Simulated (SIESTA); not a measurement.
## TiMo under changes of volume

One of the cells (16.309 Å³/atom); the others are scaled copies at fixed shape and fractional positions:

```
CELL_PARAMETERS angstrom
1.60413 -2.37606 0.00000
1.60413 2.37606 0.00000
0.00000 0.00000 4.27887
ATOMIC_POSITIONS crystal
Mo 0.00000 0.00000 0.00000
Ti 0.50000 0.50000 0.50000
```

The cell comes from a database or a generator and needn't be the stable form of this composition.

| Property | Result |
| --- | --- |
| Program | SIESTA 5.4.2 |
| Functional | PBEsol |
| Potentials or basis | PseudoDojo 0.4 standard (PBEsol files) |
| Basis | DZP (energy shift 0.003 Ry; two zetas on semicore shells) |
| Grid cutoff | 800 Ry |
| Energy shift | 0.003 Ry |
| k mesh | 10 × 10 × 6 |
| Occupations | fermi-dirac, width 0.05 eV |
| Spin | no spin polarisation |

```csv
volume (Å³/atom),energy over the lowest point (meV/atom),pressure (GPa)
15.030,9.34,6.8
15.350,?,?
15.669,0.00,-1.6
16.309,20.80,-8.4
16.629,40.88,-11.5
16.948,66.65,-14.1
```

What does the run at 15.350 Å³/atom give?

Energy over the lowest point 0.42 meV/atom; pressure 2.4 GPa.

Worked out: A Birch-Murnaghan fit of order 3 (a polynomial in V^(-2/3)) to the other rows has its minimum at 15.53 Å³/atom with B0 = V·E''(V) = 190 GPa and B' = 3.4 at fixed shape and positions, which overstates the stiffness. It gives 0.56 meV/atom at 15.350 Å³/atom, against the run's 0.42, and -dE/dV = 2.3 GPa, against 2.4.

Energies are extrapolated to zero smearing.

Caveats: the basis of atomic orbitals isn't converged, which shifts pressures, moduli and gaps.

Timing: 6 timed runs behind this (PBEsol single point; inputs of 2 atoms) took 3.6 to 3.9 min of wall time each (median 3.8 min), on one thread of Arm Neoverse N1. Launch command of the longest: `siesta < TiMo.fdf > TiMo.out 2>&1`. The hosts were shared with other jobs, which can slow a run.
